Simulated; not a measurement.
**LaTe3**

Method: PBE, scalar-relativistic; no spin polarisation; PAW, 420 eV, 6×6×6 k-mesh, Gaussian smearing of 0.05 eV; PAW files: the program's generated set soft_2.

```
La Te
1.0
     2.21888  -13.93894    0.00000
     2.21888   13.93894    0.00000
     0.00000    0.00000    4.43801
La Te
2 6
Direct
  0.17258 0.82742 0.75000
  0.82742 0.17258 0.25000
  0.92084 0.07916 0.75000
  0.07916 0.92084 0.25000
  0.57920 0.42080 0.75000
  0.42080 0.57920 0.25000
  0.29357 0.70643 0.75000
  0.70643 0.29357 0.25000
```

The chain of runs began from a structure of the Materials Project database, expanded in volume; all values here are this work's own. Such entries can be computed or ordered models and not known phases.

The run above is the reference. The same cell was run again with other input settings; several of them aren't fit for production, so the rows show the settings' effect and aren't properties of the material.

```tsv
keys changed	outcome	ΔE (meV/atom)	P (GPa)	gap on the mesh (eV)	cell moment (μB)	largest force component (eV/Å)	SCF iterations	rough core-seconds	new warnings
none (reference)	converged	0.0	0.0	metal	–	0.000	–	–	–
kpoints.mp_grid.grid: [6, 6, 6] → [8, 8, 8]; scf.lower_state_search: "off"; hamiltonian.xc: "pbe" → "r2scan"	converged	–	0.0	metal	–	0.145	9	210	cutoff below recommended
scf.occupations.method: "gaussian" → "tetrahedron"; scf.occupations.width: 0.05 → null; basis.ecutwfc: 420 → "300 eV"	converged	52.8	0.0	metal	–	0.039	10	40	band table not solved further; cutoff below recommended; tetrahedron derivatives may miss energy slope
scf.convergence.dr2_threshold: 1e-08; kpoints.mp_grid.shift: [0.5, 0.5, 0.5]	converged	1.1	0.1	metal	–	0.178	10	40	stress scf threshold loose
basis.ecutrho_ratio: 4 → 12; hamiltonian.xc: "pbe" → "pbesol"; scf.n_extra_bands: 16	converged	–	-2.4	metal	–	0.133	7	70	–
basis.ecutrho_ratio: 4 → 12	converged	0.0	0.0	metal	–	0.000	7	50	–
accuracy: "medium"	converged	0.0	0.0	metal	–	0.000	7	40	–
```

ΔE is the energy with the smearing extrapolated to zero. It is left out where the change alters the Hamiltonian or the spin treatment. The varied runs start from atomic densities (corrected by the program's trained start where that serves), with the default search for lower states unless a row changes it.

Q: What happens with these changes: hamiltonian.pseudopotentials: {"kind": "nc"}?

A: outcome converged, P (GPa) -3.6, gap on the mesh (eV) metal, largest force component (eV/Å) 0.108, SCF iterations 12, rough core-seconds 90, new warnings cutoff below recommended.

Other pseudopotential files need their own cutoff; where it is too low, pressure and moments show the cutoff and not the files.

2 further runs (cut off, refused for memory, with changed atoms or starts, or in doubt) are left out.

Of the reference: Spin–orbit coupling, which matters for such heavy elements, is left out. The structure is built of weakly bound layers, and this functional has no dispersion term, so their spacing and all that hangs on it (volume, the soft elastic constants, low modes, dielectric constants) are poorly given.

Hardware for the timed runs behind this: 4 threads of AMD EPYC 7R43 (Zen 3). The hosts were shared, and the program was a development build.
